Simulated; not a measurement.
**ZrS (Fm-3m), symmetry broken, then relaxed**

These are results of DFT r2SCAN, scalar-relativistic, plane waves, PAW, not measurements. Cutoff 500 eV, Γ-centred 12×12×12 k-points, Gaussian smearing of 0.15 eV. No spin polarisation. Energies are free energies at this smearing, counted from the undisturbed cell; pressure is positive in compression.

Zero of the scan (relaxed at this level; it needn't be the usual structure):

```
CELL_PARAMETERS angstrom
0.00000 2.61246 2.61246
2.61246 0.00000 2.61246
2.61246 2.61246 0.00000
ATOMIC_POSITIONS crystal
Zr 0.00000 0.00000 0.00000
S 0.50000 0.50000 0.50000
```

The atoms are displaced (Å, in the unstrained cell):

```csv
atom,ux,uy,uz
Zr1,0.003,0.005,-0.003
S2,-0.003,-0.005,0.003
```

The cell is strained by (-0.0366, -0.0040, 0.0406, -0.0918, -0.2050, 0.0656) (xx, yy, zz, yz, xz, xy; engineering shear). The atoms are then relaxed in that fixed cell.

How much of the energy do the atoms recover?

The disturbance cost 103.5 meV/atom, and 103.2 meV/atom remain in the strained cell. The final space group reads P-1 (tolerance 0.05 Å).

Final structure:

```
CELL_PARAMETERS angstrom
-0.18219 2.48202 2.59877
2.24900 -0.03423 2.45081
2.60248 2.68756 -0.38772
ATOMIC_POSITIONS crystal
Zr 0.99996 0.99995 0.00003
S 0.50004 0.50005 0.49997
```

The relaxation, step by step (energy from the first step):

```
step  ΔE (meV/atom) largest force component (eV/Å) pressure (GPa)
   1            0.0                           0.076             n/a
   2           -0.3                           0.022             n/a
   3           -0.3                           0.000             n/a
```

Cost: 3 runs of about 2.5 core-minutes in all, on AMD EPYC 9R45 (Zen 5) (shared hosts).